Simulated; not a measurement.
# Fe2O3 (Hematite): the effect of starting spin order

The system is Fe2O3 (Hematite).

```
Fe O
1.0
     2.51900    1.45435    4.59067
    -2.51900    1.45435    4.59067
     0.00000   -2.90869    4.59067
Fe O
4 6
Direct
  0.35530 0.35530 0.35530
  0.14470 0.14470 0.14470
  0.64470 0.64470 0.64470
  0.85530 0.85530 0.85530
  0.55590 0.25000 0.94410
  0.25000 0.94410 0.55590
  0.94410 0.55590 0.25000
  0.44410 0.75000 0.05590
  0.75000 0.05590 0.44410
  0.05590 0.44410 0.75000
```

Alike in all runs:

* Program: an electronic-structure code
* Task: single point
* Functional: PBE
* Potentials or basis: built-in PAW
* Cutoff: 420 eV (not typed: the program's choice for these potentials)
* k mesh: 7 × 7 × 7
* Occupations: fermi-dirac, width 0.05 eV

Q: One run gave: energy over the lowest run 309.6 meV/atom; gap on the mesh none; pressure -27.1 GPa; largest force 0.58 eV/Å; final net moment 0.00 μB; final largest site moment 0.00 μB. Which starting spin order did it use?
A. ferri
B. spin off
C. afm

A: B.

| starting spin order | spin | starting moments | energy over the lowest run (meV/atom) | gap on the mesh (eV) | pressure (GPa) | largest force (eV/Å) | final net moment (μB) | final largest site moment (μB) |
| --- | --- | --- | --- | --- | --- | --- | --- | --- |
| spin off | no spin polarisation | - | 309.6 | none | -27.1 | 0.58 | 0.00 | 0.00 |
| afm | collinear spin, antiferromagnetic start | [3.0, -3.0, 3.0, -3.0, 0.0, 0.0, 0.0, 0.0, 0.0, 0.0] μB | 0.0 | 0.57 | -1.3 | 0.23 | 0.00 | 3.35 |
| ferri | collinear spin, ferrimagnetic start | [3.0, -1.5, 3.0, -1.5, 0.0, 0.0, 0.0, 0.0, 0.0, 0.0] μB | 0.0 | 0.57 | -1.3 | 0.23 | 0.00 | 3.35 |

Caveats: odd divisions of the mesh miss points on the zone boundary, where band edges often lie, so the gap on the mesh can be too wide (some runs); semilocal functionals often make such compounds metallic where correlation or magnetic order opens a gap, which also shifts bond lengths (some runs).

A k mesh can miss the band edges.

A gap of «none» marks a metal or a gap under the smearing width.

Cost: 3 timed runs behind this (PBE single point; inputs of 10 atoms) took 3.9 to 23 s of wall time each, on 4 threads of Intel Xeon Platinum 8259CL (Skylake/Cascade Lake). Launch command: `dft run input.yaml --threads 4 --pin off --max-ram 11264MiB --backend cpu --events-out ev --progress --plain --runs-dir out`. The hosts were shared with other jobs. The program was a development build.
